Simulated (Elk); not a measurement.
**Band structure of CaSe**

```yaml
crystal:
  lattice:
    - [0.00000, 3.30000, 3.30000]
    - [3.30000, 0.00000, 3.30000]
    - [3.30000, 3.30000, 0.00000]
  atoms:
    - { symbol: Ca, position: [0.00000, 0.00000, 0.00000] }
    - { symbol: Se, position: [0.25000, 0.25000, 0.25000] }
```

Atom numbers follow the list: Ca1, Se2.

The cell is the one relaxed in the Materials Project (mp-1008223), not relaxed further here; entries there can be hypothetical.

Level of theory: Elk 11.2.3 with local patches, DFT, PBE, all-electron APW+lo, Dirac cores, scalar-relativistic bands.

Sampling and basis: a Γ-centred 7×7×7 k mesh, Fermi–Dirac smearing of 0.0136 eV, R·Kmax = 8 on the mean sphere radius, lmax = 10, no spin polarisation; local orbitals for empty d or f shells were added to the species files; no run of a second program bears this one out, and levels, gaps and moments can depend on Elk's basis and start.

Points in fractions of the reciprocal vectors of this cell: Γ (0, 0, 0), X (-0.5, -0.5, 0), U (-0.375, -0.375, 0.25), K (-0.375, 0, 0.375), L (0, 0, 0.5), W (-0.5, -0.25, 0.25). The path joins them by straight lines in the order Γ–X–U–K–Γ–L–W–X; legs that retrace an earlier one aren't tabulated. Energies are in eV from the top of the valence band.

Q: Is there a gap, and where are the band edges?

A: 3.16 eV, indirect from the line K (-0.375, 0, 0.375)–Γ to Γ.

Q: List the levels between -8 and 6 eV at the symmetry points.

A: 
Γ: -0.09 (×3), 3.16, 5.34 (×2)
X: -1.22, -0.04 (×2), 3.55, 4.95
U: -0.94, -0.47, -0.02, 3.83, 5.06, 5.53
K: -0.94, -0.47, -0.02, 3.83, 5.06, 5.53
L: -1.19, -0.02 (×2), 5.05, 5.45 (×2), 5.77
W: -0.69 (×2), -0.11, 3.77, 4.95, 5.84

Q: What is the character of the state at the top of the valence band on the path?

A: Se p 55 %, Ca d 6 % inside the spheres, with 38 % between them (or in higher l).

Q: What is the character of the state at the bottom of the conduction band on the path?

A: Se s 13 %, Ca s 7 % inside the spheres, with 80 % between them (or in higher l).

Run time: the Elk run behind this (2 atoms in its input) took 91 s (wall time) on one thread of Arm Neoverse V2. Launch command: `OMP_NUM_THREADS=1 elk`. The host was shared, so the time is rough.
